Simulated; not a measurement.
**Is this NbTe₂ structure a true minimum?**

It was relaxed at this level from a cell as deposited in COD.

Method: DFT PBE, scalar-relativistic, plane waves, PAW. Plane waves to 420 eV, a k mesh through Γ of 10×10×4 on the computed 9-atom cell and Gaussian smearing (0.10 eV); no spin polarisation.

The cell below (9 atoms, space group C2/m (No. 12)) is relaxed within its symmetry.

```
Nb Te
1.0
     7.58290   -1.82791   -0.12963
     7.58290    1.82791   -0.12963
    -3.51986    0.00000    9.02121
Nb Te
3 6
Cartesian
  8.6492 0.0000 2.4287
  2.9967 0.0000 6.3333
  0.0000 0.0000 0.0000
  3.0963 0.0000 3.4077
  8.5497 0.0000 5.3543
  12.6422 0.0000 6.0375
  -0.9963 0.0000 2.7244
  9.7635 0.0000 -0.0169
  1.8825 0.0000 8.7788
```

For the test it was strained at random (σ = 1.5 % a component), the atoms were moved at random (σ = 0.10 Å), and all was relaxed again on a coarse 6×6×4 mesh (in the run’s order of axes) with 0.20 eV smearing, with no symmetry imposed.

Weakly bound directions are ill-defined at this level, which has no dispersion term. These runs have no spin–orbit coupling, which can matter for Te.

Question: Does it come back?

Answer: It returns, within 1 meV/atom of the unmoved cell on that mesh and with the same symmetry when read at 0.1 Å. No instability shows in this cell; modes of other wave vectors, which need another repeat, aren't tested.

Wall times with 9 atoms in the input, where recorded: PBE single point, 14 s; PBE cell relaxation (2 runs), 5.2 to 5.8 min each. They ran on one thread of AMD EPYC 9R45 (Zen 5). Launch command: `dft run input.yaml --threads 1 --pin off --max-ram 2560MiB --backend cpu --events-out ev --progress --plain --runs-dir out`. The times give a sense of scale, and aren't a controlled comparison. The hosts were shared with other jobs. The program was a development build.
